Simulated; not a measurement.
This script makes an equation of state with a fit of NbRh₃, space group Pm-3m with the Python package of the program (0.2.0).

`eos_nbrh3.py`:
```python
# -*- coding: utf-8 -*-
'''Bulk modulus of NbRh3 from an E(V) curve.'''

import argparse
import warnings

import dft as az
from ase.eos import EquationOfState
from ase.units import GPa
import numpy as np

parser = argparse.ArgumentParser(description='Bulk modulus of NbRh3 from an E(V) curve.')
parser.add_argument('--occupations', default='Fermi-Dirac', help='how the bands are filled')
parser.add_argument('--xc', required=True, help='exchange-correlation functional')
parser.add_argument('--cutoff-ev', type=float, required=True, help='basis')
parser.add_argument('--kgrid', type=int, nargs=3, default=[6, 6, 6], help='k-point sampling')
args = parser.parse_args()

VECTORS = np.array([
    [3.865, 0.0, 0.0],
    [0.0, 3.865, 0.0],
    [0.0, 0.0, 3.865],
])
SITES = [
    ('Nb', (0.0, 0.0, 0.0)),
    ('Rh', (0.0, 0.5, 0.5)),
    ('Rh', (0.5, 0.0, 0.5)),
    ('Rh', (0.5, 0.5, 0.0)),
]


def build(cell):
    crystal = az.Crystal(lattice=az.Lattice.of(cell))
    for symbol, position in SITES:
        crystal = crystal.atom(symbol, position)
    return crystal

warnings.simplefilter('ignore', az.DeckWarning)

# uniform scaling of the cell
volumes, energies = [], []
for scale in np.linspace(0.94, 1.06, 7):
    cell = VECTORS * scale ** (1 / 3)
    model = (
        build(cell).calculation()
        .occupations(args.occupations)
        .functional(args.xc)
        .basis(args.cutoff_ev)
        .kpoints(*args.kgrid)
    )
    rep = model.run().report
    volumes.append(abs(np.linalg.det(cell)) / len(SITES))
    energies.append(rep['free_energy_ev'] / len(SITES))
    print(f'V = {volumes[-1]:8.4f} A^3/atom  F = {energies[-1]:.5f} eV/atom')

eos = EquationOfState(volumes, energies, eos='vinet')
v0, e0, bulk = eos.fit()
print(f'V0 = {v0:.4f} A^3/atom, E0 = {e0:.5f} eV/atom, B = {bulk / GPa:.1f} GPa')
```

Its results, one of them left out:

| V (Å³/atom) | F less the lowest row shown (meV/atom) |
| --- | --- |
| 13.568 | ? |
| 13.857 | 47.39 |
| 14.145 | 20.76 |
| 14.434 | 5.36 |
| 14.723 | 0.00 |
| 15.011 | 3.60 |
| 15.300 | 15.19 |

What is the missing energy at 13.568 Å³ an atom?

A third-order Birch-Murnaghan fit, E = E0 + (9 V0 B0 / 16) [(t - 1)³ B' + (t - 1)² (6 - 4t)] with t = (V0/V)^(2/3), through the 6 rows shown gives V0 = 14.746 Å³, B0 = 251.3 GPa, B' = 4.80 and E0 = -0.03 meV. At V = 13.568 Å³, t = 1.05706, and the fit extrapolates to 86.65 meV. The run gave 86.63 meV, a miss of 0.02 meV.

What to keep in mind:
- No spin polarisation was allowed.
- For a metal this k-point mesh is coarse: on a finer one energies can move by several to tens of meV an atom and pressures by half a GPa or more, differences at one mesh by less.
- The structure is a deposited one; some such entries were measured under pressure or heat, so a shift against it needn't be the functional's error alone.
- Timing: 16 s on 1 thread of Arm Neoverse V1, with other jobs on the host, peak memory 0.42 GiB.

(A comment or docstring line of the script was reworded after the run, the code is as it ran.)
